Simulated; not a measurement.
# VO2 (P-1): single point with PBE

Aim: the single point of VO2 with PBE.

Program: an electronic-structure code. These are calculated values, not measurements. Logs are shortened: lines on timing, memory, paths and dates and some standing lists are left out, and cuts for length are marked.

## Step 1: The crystal as given

The typed cell holds 12 atoms: a = 2.933 Å, b = 7.360 Å, c = 7.415 Å, α = 88.48°, β = 80.02°, γ = 81.12°.

The cell comes from a database or a generator and needn't be the stable form of this composition.

## Step 2: Single point, PBE, collinear spin, ferromagnetic start

File input.yaml:

```yaml
crystal:
  lattice:
    - [2.9329758316, 0.0, 0.0]
    - [1.1360450753, 7.2714389683, 0.0]
    - [1.2852847773, -0.0014234636, 7.3028941829]
  atoms:
    - { symbol: V, position: [0.332901, 0.818868, 0.481425], spin: 2.0 }
    - { symbol: V, position: [0.826388, 0.518521, 0.819471], spin: 2.0 }
    - { symbol: V, position: [0.173612, 0.481479, 0.180529], spin: 2.0 }
    - { symbol: V, position: [0.667099, 0.181132, 0.518575], spin: 2.0 }
    - { symbol: O, position: [0.214812, 0.63417, 0.94617] }
    - { symbol: O, position: [0.824, 0.946111, 0.366333] }
    - { symbol: O, position: [0.785188, 0.36583, 0.05383] }
    - { symbol: O, position: [0.176, 0.053889, 0.633667] }
    - { symbol: O, position: [0.130016, 0.296224, 0.380501] }
    - { symbol: O, position: [0.518604, 0.621017, 0.293706] }
    - { symbol: O, position: [0.481396, 0.378983, 0.706294] }
    - { symbol: O, position: [0.869984, 0.703776, 0.619499] }
hamiltonian:
  xc: pbe
  pseudopotentials: { kind: paw }
magnetization:
  spin_polarized: true
kpoints:
  mp_grid: { grid: [9, 4, 4] }
scf:
  occupations: { method: fermi_dirac, width: 0.05 }
basis:
  ecutwfc: "350 eV"
output:
  forces: true
  stress: true
  eigenvalues: true
```

Potentials or basis: built-in PAW.

On the command line:

```
$ dft run input.yaml --threads 2 --pin off --max-ram 5120MiB --backend cpu --events-out ev --progress --plain --runs-dir out
```

The program printed:

```text
Warning: basis.ecutwfc = 350 eV is below the records' recommended 420 eV, and the density's cutoff is lower with it unless basis.ecutrho_ratio is high enough to keep the records' density cutoff: compare with a run at a higher cutoff
Warning: RAYON_NUM_THREADS=2 ignored (pool sized by the plan → 2); use --threads N
Engine: dft, aarch64-unknown-linux-gnu
Pseudopotentials: kind: paw
Pseudopotential: V, paw, valence charge 13, recommended cutoff 420 eV (normal), V.paw
Pseudopotential: O, paw, valence charge 6, recommended cutoff 420 eV (normal), O.paw
Functional definition: PBE
  parameter kappa = 0.804
  parameter beta = 0.06672455060314922
  exchange = pbe_x(kappa = kappa, mu = beta*pi^2/3)
  correlation = pbe_c(beta = beta)
Crystal: 12 atoms, lattice volume = 155.748 Å³
Basis set: ecut = 350 eV, 2331 PW (Γ), exchange–correlation on 36×90×96 points (8 copies of the dense FFT grid, shifted against one another)
Bands: 66, of which v1, the nominal top of the filled ones, is band 50 counted from 1 (49 counted from 0)
Symmetry: 2 space group operations
Space group: P-1 (ITA 2), of the structure as read, at distance tolerance 5.4e-5 Å
Magnetic group: BNS 2.4 (UNI 4), of the structure as read, at distance tolerance 5.4e-5 Å
k-points: 74 of 144
Non-local potential: V, projectors of the file, l = 0: 3, l = 1: 2, l = 2: 3, l = 3: 1
Non-local potential: O, projectors of the file, l = 0: 2, l = 1: 2, l = 2: 1
PAW form: soft (Blöchl's): semilocal exchange-correlation on the pseudo side does not see the compensation charge
PAW one-centre angular grid: V, 590 points (default); XC on 64 Gauss nodes
PAW one-centre angular grid: O, 110 points (default); XC on 64 Gauss nodes
Initial density: superposition of atomic densities (chi_scale 0.1, normalization cell, long waves kept (reshape's long-wave potential 0.23 eV rms))
Starting moments: Σ|m| = 8 μB on 4 of 12 sites
Initial wavefunctions: pseudopotential atomic-orbital guess
Functional: x = pbe(κ = 0.804, μ = 0.2195149727645171), c = pbe(β = 0.06672455060314922)
SCF iter   1: F=—  HF=-16197.315450 eV  |F-HF|=—  |Δ(HF+E_count)|=         —  Δρ=4.73e-2 (↑3.49e-2 ↓4.73e-2)  dr2=4.09e0  dr2_m=1.67e0  M=4.000 μB ∫|m|=5.108 μB  β_m=0.30  ethr=3.10e-3  ⟨swp⟩=6.1  Hψ=34383  notcnv=0
Mixer restart at iter 1: flushing history
preconditioner: auto → none  [metal: Δε(μ)=0.007 eV  Ē_g=9.494 eV  σ=0.050 eV  W_gap=0.03  n_scr=40 (ndim 8)  ℏωp=24.5 eV  f_vac=0.166  D(μ)=7.34/eV (n_scr^D=68)  sad-step TF]
SCF iter   2: F=—  HF=-16196.468484 eV  |F-HF|=—  |Δ(HF+E_count)|=   8.47e-1  Δρ=3.58e-2 (↑2.44e-2 ↓3.58e-2)  dr2=3.13e0  dr2_m=8.24e-1  M=4.000 μB ∫|m|=5.153 μB  β_m=0.65  ethr=3.10e-3  ⟨swp⟩=1.0  Hψ=11248  notcnv=0
SCF iter   3: F=—  HF=-16196.224223 eV  |F-HF|=—  |Δ(HF+E_count)|=   2.44e-1  Δρ=3.19e-2 (↑3.19e-2 ↓2.12e-2)  dr2=4.59e0  dr2_m=4.85e-2  M=4.000 μB ∫|m|=4.786 μB  β_m=0.48  ethr=3.10e-3  ⟨swp⟩=3.3  Hψ=21822  notcnv=0  defer=565
SCF iter   4: F=—  HF=-16195.729953 eV  |F-HF|=—  |Δ(HF+E_count)|=   4.94e-1  Δρ=4.68e-3 (↑4.21e-3 ↓4.68e-3)  dr2=6.81e-2  dr2_m=4.58e-3  M=4.000 μB ∫|m|=5.030 μB  β_m=0.58  ethr=3.10e-3  ⟨swp⟩=2.4  Hψ=17978  notcnv=0  defer=560
SCF iter   5: F=—  HF=-16195.748732 eV  |F-HF|=—  |Δ(HF+E_count)|=         —  Δρ=6.00e-3 (↑6.00e-3 ↓1.73e-3)  dr2=1.52e-1  dr2_m=1.35e-2  M=4.000 μB ∫|m|=4.993 μB  β_m=0.58  ethr=6.81e-5  ⟨swp⟩=2.1  Hψ=18651  notcnv=0  defer=562
Mixer restart at iter 5: flushing history
SCF iter   6: F=—  HF=-16195.823538 eV  |F-HF|=—  |Δ(HF+E_count)|=   7.48e-2  Δρ=2.52e-2 (↑2.52e-2 ↓3.73e-3)  dr2=2.59e0  dr2_m=2.36e-1  M=4.000 μB ∫|m|=4.954 μB  β_m=0.29  ethr=6.81e-5  ⟨swp⟩=3.7  Hψ=26079  notcnv=0  defer=567  recentre
SCF iter   7: F=—  HF=-16195.745824 eV  |F-HF|=—  |Δ(HF+E_count)|=   7.77e-2  Δρ=1.88e-3 (↑1.88e-3 ↓6.72e-4)  dr2=1.18e-2  dr2_m=1.48e-3  M=4.000 μB ∫|m|=4.991 μB  β_m=0.38  ethr=6.81e-5  ⟨swp⟩=3.2  Hψ=20777  notcnv=0  defer=565
SCF iter   8: F=—  HF=-16195.746645 eV  |F-HF|=—  |Δ(HF+E_count)|=   8.21e-4  Δρ=6.94e-4 (↑6.94e-4 ↓4.38e-4)  dr2=5.68e-4  dr2_m=2.51e-4  M=4.000 μB ∫|m|=4.985 μB  β_m=0.45  ethr=1.18e-5  ⟨swp⟩=2.1  Hψ=11990  notcnv=0  defer=554
SCF iter   9: F=—  HF=-16195.747227 eV  |F-HF|=—  |Δ(HF+E_count)|=   5.82e-4  Δρ=2.44e-4 (↑2.44e-4 ↓1.01e-4)  dr2=9.66e-5  dr2_m=2.59e-5  M=4.000 μB ∫|m|=4.980 μB  β_m=0.45  ethr=5.68e-7  ⟨swp⟩=2.1  Hψ=16544  notcnv=0  defer=554
SCF iter  10: F=—  HF=-16195.747289 eV  |F-HF|=—  |Δ(HF+E_count)|=   6.19e-5  Δρ=1.02e-4 (↑1.02e-4 ↓5.71e-5)  dr2=1.29e-5  dr2_m=5.45e-6  M=4.000 μB ∫|m|=4.979 μB  β_m=0.53  ethr=9.66e-8  ⟨swp⟩=2.2  Hψ=15666  notcnv=0  defer=554
SCF iter  11: F=—  HF=-16195.747297 eV  |F-HF|=—  |Δ(HF+E_count)|=   8.10e-6  Δρ=7.13e-5 (↑7.13e-5 ↓2.96e-5)  dr2=6.21e-6  dr2_m=1.97e-6  M=4.000 μB ∫|m|=4.978 μB  β_m=0.51  ethr=1.29e-8  ⟨swp⟩=2.0  Hψ=16594  notcnv=0  defer=554
SCF iter  12: F=—  HF=-16195.747301 eV  |F-HF|=—  |Δ(HF+E_count)|=   3.68e-6  Δρ=1.40e-5 (↑1.40e-5 ↓7.59e-6)  dr2=2.30e-7  dr2_m=9.16e-8  M=4.000 μB ∫|m|=4.978 μB  β_m=0.61  ethr=6.21e-9  ⟨swp⟩=2.0  Hψ=16734  notcnv=0  defer=554
SCF iter  13: F=—  HF=-16195.747301 eV  |F-HF|=—  |Δ(HF+E_count)|=   1.16e-7  Δρ=4.72e-6 (↑4.62e-6 ↓4.72e-6)  dr2=5.22e-8  dr2_m=1.95e-8  M=4.000 μB ∫|m|=4.977 μB  β_m=0.62  ethr=2.30e-10  ⟨swp⟩=2.0  Hψ=17363  notcnv=0  defer=554
SCF iter  14: F=—  HF=-16195.747301 eV  |F-HF|=—  |Δ(HF+E_count)|=   2.60e-8  Δρ=6.65e-6 (↑6.65e-6 ↓3.37e-6)  dr2=1.66e-7  dr2_m=8.34e-9  M=4.000 μB ∫|m|=4.978 μB  β_m=0.52  ethr=5.22e-11  ⟨swp⟩=2.0  Hψ=17104  notcnv=0  defer=554
SCF iter  15: F=-16195.747301 eV  HF=-16195.747301 eV  |F-HF|=1.33e-9  |Δ(HF+E_count)|=   1.39e-8  Δρ=1.27e-6 (↑1.27e-6 ↓8.13e-7)  dr2=2.63e-9  dr2_m=9.51e-10  M=4.000 μB ∫|m|=4.977 μB  ethr=5.22e-11  ⟨swp⟩=8.5  Hψ=36994  notcnv=0
SCF 1 converged in 15 iterations: F = -16195.747301 eV  dr2 = 2.63e-9
SCF converged after 15 iterations
Magnetization: 4.0000 μB (52.0000 up, 48.0000 down)
Absolute magnetization: 4.9778 μB (∫|ρ↑−ρ↓|, with the PAW one-centre terms)
Spin contamination: 0.0821 ħ² per cell (⟨S²⟩ above its minimum at these occupations)
Per-site moments (μB) at R_I (Å): [(0.8265685109756077, 0.7646508512382023), (0.8256760057805166, 0.7654892523889172), (0.8256760057805166, 0.7654892523889173), (0.8265685109756074, 0.7646508512382021), (-0.03140015152628372, 0.7845976706932366), (-0.03140724890145413, 0.7856815438091854), (-0.03140015152628359, 0.7845976706932367), (-0.031407248901454105, 0.7856815438091856), (-0.07877877446694057, 0.7646508512382021), (-0.07721632628731574, 0.7654892523889173), (-0.0772163262873156, 0.7654892523889172), (-0.07877877446694061, 0.7646508512382023)]
Free energy (F): -16195.747301 eV
Harris-Foulkes:  -16195.747301 eV  (|F-HF|=1.33e-9)
Internal energy: -16195.696153 eV  (E = F + TS)
E sigma→0 (E₀):  -16195.721727 eV
Entropy (-TS):   -0.051147 eV (-4.262 meV/atom)
Fermi energy:    6.839726 eV
--- Per-component energies (eV) ---
  E_band       = -1289.788319
  E_kinetic    = 2734.077075
  E_local      = -11955.889353  (includes V_loc(G=0)·N_el)
  E_nonlocal   = 178.999628
  E_hartree    = 5108.903486
  E_xc         = -1108.917755
  E_vxc        = -1410.106639  (∫ρ·V_xc dr)
  E_paw        = -5700.897972  (= ΣΔE_a)
  E_vpaw       = -1054.706807  (= ΣTr[D̂ρ^β])
  E_aug_tail   = 0.028935  (compensation charges beyond the density's cutoff)
  E_ewald      = -5452.000197
  E_smearing   = -0.051147  (= −TS)
  E_closure    = 0.000000  (closes the sum)
  Σ components = -16195.747301   (vs F -16195.747301, Δ=0.00e0)
--- Forces (eV/Å), atoms counted from 1 ---
  atom   1  V     -0.14011624    -0.07377293    -0.48524842
  atom   2  V     -0.23318409     0.50182958    -0.14853264
  atom   3  V      0.23318409    -0.50182958     0.14853264
  atom   4  V      0.14011624     0.07377293     0.48524842
  atom   5  O      0.40185087    -0.56063997     0.05216666
  atom   6  O      0.37927960     0.05341503     0.56247176
  atom   7  O     -0.40185087     0.56063997    -0.05216666
  atom   8  O     -0.37927960    -0.05341503    -0.56247176
  atom   9  O      0.17023569     0.30683816    -0.35675372
  atom  10  O      0.12239156     0.30954546     0.27206352
  atom  11  O     -0.12239156    -0.30954546    -0.27206352
  atom  12  O     -0.17023569    -0.30683816     0.35675372
  max |Σ_I F_I| component: 0.00e0 eV/Å
--- Stress (GPa, compression-positive) ---
       -8.980834       2.928484       0.812434
        2.928486      -6.067585       0.079748
        0.812430       0.079737      -6.266607
  P = ⅓ Tr σ = -7.1050 GPa (-71.050 kbar)
--- Band table (eV; the first three rows and the last of 148) ---
  k-point 0 ↑: bands = ["-59.2221", "-59.2143", "-59.2064", "-59.1991", "-33.1298", "-33.1042", "-33.0606", "-33.0558", "-32.9885", "-32.9660", "-32.9426", "-32.9327", "-32.9268", "-32.9230", "-32.9029", "-32.8916", "-12.7778", "-12.2098", "-11.8823", "-11.8769", "-11.2515", "-11.2183", "-11.1049", "-11.0976", "0.1720", "0.1753", "0.5048", "0.5512", "1.0114", "1.2968", "1.3340", "1.3740", "1.5758", "1.6246", "2.1419", "2.3018", "2.3323", "3.0131", "3.4655", "3.5420", "3.7302", "3.7475", "3.9114", "3.9148", "4.5183", "4.5625", "4.6845", "4.7070", "6.4511", "6.5900", "6.6373", "6.6390", "6.7800", "6.9050", "6.9101", "6.9635", "7.4679", "7.5364", "7.5538", "8.3469", "9.3898", "9.5966", "9.6429", "10.3638", "10.4876", "10.5793"]
  k-point 1 ↑: bands = ["-59.2219", "-59.2146", "-59.2063", "-59.1991", "-33.1265", "-33.1081", "-33.0605", "-33.0567", "-32.9871", "-32.9655", "-32.9410", "-32.9332", "-32.9268", "-32.9253", "-32.9031", "-32.8914", "-12.7217", "-12.3330", "-11.8785", "-11.8197", "-11.2578", "-11.2215", "-11.0944", "-11.0911", "0.1189", "0.1491", "0.5031", "0.5444", "1.1090", "1.2763", "1.3263", "1.3451", "1.5837", "1.6353", "1.9880", "2.4282", "2.6458", "2.8951", "3.3886", "3.5244", "3.5743", "3.7911", "3.9895", "4.0407", "4.3585", "4.4623", "4.6255", "4.8561", "6.4199", "6.5556", "6.5882", "6.7219", "6.7552", "6.8383", "6.9708", "7.0126", "7.2479", "7.5701", "7.8103", "8.2940", "9.2196", "9.6284", "9.8384", "10.3499", "10.4764", "10.5764"]
  k-point 2 ↑: bands = ["-59.2218", "-59.2149", "-59.2061", "-59.1991", "-33.1204", "-33.1148", "-33.0603", "-33.0574", "-32.9857", "-32.9649", "-32.9369", "-32.9359", "-32.9285", "-32.9259", "-32.9033", "-32.8910", "-12.6113", "-12.4921", "-11.8755", "-11.7806", "-11.2638", "-11.2230", "-11.0904", "-11.0790", "0.0727", "0.1287", "0.4993", "0.5308", "1.2148", "1.2750", "1.3208", "1.3273", "1.5963", "1.6313", "1.9139", "2.5468", "2.7513", "2.9323", "3.4655", "3.4950", "3.5288", "3.5715", "4.0022", "4.2404", "4.2465", "4.2778", "4.7753", "4.8055", "6.3715", "6.5523", "6.6085", "6.6366", "6.7786", "6.8731", "6.9798", "7.0408", "7.1659", "7.5950", "8.0041", "8.1915", "9.1315", "9.6160", "10.0236", "10.3272", "10.4706", "10.5665"]
  k-point 73 ↓: bands = ["-58.0696", "-58.0666", "-58.0610", "-58.0580", "-32.3801", "-32.3737", "-32.3382", "-32.3270", "-31.8748", "-31.8652", "-31.8271", "-31.8185", "-31.6495", "-31.6348", "-31.6302", "-31.6227", "-11.7730", "-11.6914", "-11.6490", "-11.5458", "-11.4024", "-11.3970", "-11.3867", "-11.2867", "0.4349", "0.7144", "0.7285", "0.9948", "1.0876", "1.4627", "1.5051", "1.5508", "1.7265", "1.9539", "2.0487", "2.0931", "2.8071", "2.9001", "2.9912", "3.0198", "3.3326", "3.4117", "3.4466", "3.6778", "3.9307", "3.9939", "4.1942", "4.3182", "7.6572", "7.7862", "7.8157", "8.0085", "8.1427", "8.1555", "8.2086", "8.2299", "8.6330", "8.7195", "8.7662", "8.7941", "9.7680", "9.9456", "9.9791", "10.1740", "10.7043", "11.0131"]
```

Run time: 62 s. Hardware: 2 threads of Arm Neoverse V2, shared host; peak memory 0.99 GiB.

Results:

```yaml
Free_energy: -16195.7473 eV
Pressure: -7.1 GPa
Largest_force: 0.692 eV/Å
Band_gap_on_the_k_mesh: none (metal or under the smearing width)
Net_moment: 4.00 μB per cell
Absolute_moment: 4.98 μB per cell
Site_moments: V +0.83; O -0.03, -0.08 μB
```

Forces in eV/Å, atoms in the order of the input:
```
V   -0.140 -0.074 -0.485
V   -0.233  0.502 -0.149
V    0.233 -0.502  0.149
V    0.140  0.074  0.485
O    0.402 -0.561  0.052
O    0.379  0.053  0.562
O   -0.402  0.561 -0.052
O   -0.379 -0.053 -0.562
O    0.170  0.307 -0.357
O    0.122  0.310  0.272
O   -0.122 -0.310 -0.272
O   -0.170 -0.307  0.357
```

Stress tensor (GPa, compression positive):
```
-8.98  2.93  0.81
 2.93 -6.07  0.08
 0.81  0.08 -6.27
```

Caveat: the pressure holds a Pulay correction of +7.3 GPa for the finite cutoff; semilocal functionals often make such compounds metallic where correlation or magnetic order opens a gap, which also shifts bond lengths; the cutoff lies under the one recommended for these potentials.
